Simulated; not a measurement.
The system is As.

```
As
1.0
     1.82500   -5.50000    0.00000
     1.82500    5.50000    0.00000
     0.00000    0.00000    4.47000
As
4
Direct
  0.39000 0.61000 0.56000
  0.89000 0.11000 0.94000
  0.61000 0.39000 0.44000
  0.11000 0.89000 0.06000
```

This isn't the form of As at room conditions, which is rhombohedral.

Base run:

| Item | Value |
| --- | --- |
| Program | unnamed code |
| Functional | PBEsol |
| Potentials or basis | all-electron LAPW, scalar-relativistic |
| Cutoff | 299 eV |
| Density cutoff | 1198 eV |
| Basis error allowed | 0.001 eV/atom |
| k mesh | 8 × 8 × 6 |
| Occupations | fermi-dirac, width 0.05 eV |
| Spin | no spin polarisation |

Its results: band gap on the k mesh 0.02 eV, indirect (least direct gap 0.09 eV); pressure -0.3 GPa; largest force 0.113 eV/Å.

Problem. The run is repeated on the same cell with these changes: functional from PBEsol to r2SCAN; basis error allowed from 0.001 eV/atom to 0.002 eV/atom. What comes out?

Solution. Band gap on the k mesh 0.19 eV, indirect (least direct gap 0.28 eV); pressure 1.4 GPa; largest force 0.379 eV/Å.

Caveats: the mesh misses the band edges, which the band path finds closer together (some runs).

Not every run made on this cell is shown here.

Wall time of the runs with 4 atoms in the input: r2SCAN band structure, 54 s on 2 threads of Intel Xeon Platinum 8375C (Ice Lake); PBEsol single point, 56 s on 2 threads of Arm Neoverse V2. Each time covers all that its run computed. The hosts were shared, and the program was a development build.
